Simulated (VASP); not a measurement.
## AlO2: relaxation of cell and atoms with PBE

Crystal: AlO2.

```
CELL_PARAMETERS angstrom
9.44000 0.00000 0.00000
0.00000 2.84000 0.00000
0.00000 0.00000 4.42000
ATOMIC_POSITIONS crystal
Al 0.14600 0.25000 0.95200
Al 0.85400 0.75000 0.04800
Al 0.35400 0.75000 0.45200
Al 0.64600 0.25000 0.54800
O 0.80100 0.25000 0.28700
O 0.19900 0.75000 0.71300
O 0.69900 0.75000 0.78700
O 0.30100 0.25000 0.21300
O 0.94400 0.25000 0.80200
O 0.05600 0.75000 0.19800
O 0.55600 0.75000 0.30200
O 0.44400 0.25000 0.69800
```

```json
{
 "Program": "VASP 6.6.1",
 "Task": "relaxation of cell and atoms",
 "Functional": "PBE",
 "Potentials or basis": "VASP PAW PBE potentials, release 64 (Al, O)",
 "Cutoff": "520 eV",
 "k mesh": "3 × 9 × 6",
 "Occupations": "gaussian, width 0.1 eV",
 "Spin": "no spin polarisation",
 "Further INCAR settings": "ALGO = Normal; EDIFF = 1e-06; IBRION = 2; EDIFFG = -0.01; NSW = 90; ISIF = 3"
}
```

```json
{
  "Relaxed volume": "9.35 Å³/atom",
  "Relaxed cell": "a = 9.509 Å, b = 2.873 Å, c = 4.105 Å, α = 90.00°, β = 90.00°, γ = 90.00°",
  "Space group after relaxing (to 0.05 Å)": "Pnma (No. 62)",
  "Energy gained by relaxing": "60.4 meV/atom",
  "Ionic steps": "28",
  "Pressure after relaxing": "0.0 GPa",
  "Largest force after relaxing": "0.009 eV/Å",
  "Band gap on the k mesh": "none (metal or under the smearing width)"
}
```

Forces in eV/Å, atoms in the order of the input:
```
Al  -0.003  0.000 -0.003
Al   0.003  0.000  0.003
Al   0.003  0.000 -0.003
Al  -0.003  0.000  0.003
O    0.008  0.000 -0.004
O   -0.008  0.000  0.004
O   -0.008  0.000 -0.004
O    0.008  0.000  0.004
O   -0.003  0.000  0.008
O    0.003  0.000 -0.008
O    0.003  0.000  0.008
O   -0.003  0.000 -0.008
```

Stress tensor (GPa, compression positive):
```
-0.10  0.00  0.00
 0.00 -0.04  0.00
 0.00  0.00  0.01
```

Step by step:
| step | energy change (eV) | largest force (eV/Å) | pressure (GPa) | volume (Å³) |
| --- | --- | --- | --- | --- |
| 1 | 0.0000 | 1.2328 | -1.71 | 118.50 |
| 2 | -0.3499 | 0.4026 | 2.20 | 116.66 |
| 3 | -0.3500 | 0.3956 | 2.11 | 116.69 |
| 4 | -0.4078 | 0.2145 | -1.35 | 118.59 |
| 5 | -0.4093 | 0.2183 | -1.98 | 118.94 |
| 6 | -0.4540 | 0.2630 | -1.10 | 117.79 |
| 7 | -0.4817 | 0.3712 | 0.51 | 115.82 |
| 8 | -0.5159 | 0.3289 | -0.15 | 115.32 |
| 9 | -0.5366 | 0.5292 | -1.10 | 114.48 |
| 10 | -0.5692 | 0.4989 | -0.75 | 113.69 |
| 11 | -0.6264 | 0.3748 | 0.52 | 111.30 |
| 12 | -0.6276 | 0.3523 | 0.90 | 110.72 |
| 13 | -0.6607 | 0.2616 | 0.47 | 110.99 |
| 14 | -0.6786 | 0.2163 | -0.06 | 111.36 |
| 15 | -0.7020 | 0.0942 | 0.18 | 111.47 |
| 16 | -0.7100 | 0.1811 | 0.46 | 111.57 |
| 17 | -0.7175 | 0.1147 | -0.19 | 112.08 |
| 18 | -0.7195 | 0.0770 | -0.69 | 112.49 |
| 19 | -0.7218 | 0.0734 | 0.57 | 112.01 |
| 20 | -0.7221 | 0.0608 | 0.24 | 112.13 |
| 21 | -0.7234 | 0.0269 | 0.06 | 112.27 |
| 22 | -0.7236 | 0.0295 | -0.04 | 112.35 |
| 23 | -0.7240 | 0.0281 | -0.08 | 112.32 |
| 24 | -0.7241 | 0.0315 | -0.12 | 112.30 |
| 25 | -0.7244 | 0.0185 | -0.01 | 112.19 |
| 26 | -0.7245 | 0.0136 | 0.07 | 112.12 |
| 27 | -0.7245 | 0.0138 | 0.10 | 112.09 |
| 28 | -0.7245 | 0.0091 | -0.04 | 112.15 |

Final structure:
```yaml
crystal:
  lattice:
    - [9.50865, 0.00000, 0.00000]
    - [0.00000, 2.87324, 0.00000]
    - [0.00000, 0.00000, 4.10481]
  atoms:
    - { symbol: Al, position: [0.13750, 0.25000, 0.91105] }
    - { symbol: Al, position: [0.86250, 0.75000, 0.08895] }
    - { symbol: Al, position: [0.36250, 0.75000, 0.41105] }
    - { symbol: Al, position: [0.63750, 0.25000, 0.58895] }
    - { symbol: O, position: [0.80686, 0.25000, 0.35659] }
    - { symbol: O, position: [0.19314, 0.75000, 0.64341] }
    - { symbol: O, position: [0.69314, 0.75000, 0.85659] }
    - { symbol: O, position: [0.30686, 0.25000, 0.14341] }
    - { symbol: O, position: [0.93828, 0.25000, 0.81847] }
    - { symbol: O, position: [0.06172, 0.75000, 0.18153] }
    - { symbol: O, position: [0.56172, 0.75000, 0.31847] }
    - { symbol: O, position: [0.43828, 0.25000, 0.68153] }
```

Levels at points of the mesh, in eV from the Fermi level:
| k point | band 28 | band 29 | band 30 | band 31 | band 32 | band 33 |
| --- | --- | --- | --- | --- | --- | --- |
| (0.00, 0.00, 0.00) | -0.72 | -0.58 | 0.12 | 0.34 | 0.56 | 6.28 |
| (0.00, 0.00, 0.50) | -0.76 | -0.69 | -0.69 | 0.16 | 0.16 | 8.40 |

Run time: 11 min on 4 MPI ranks on Intel(R) Xeon(R) 6975P-C (Granite Rapids), on a shared host, peak memory 0.31 GiB a rank.
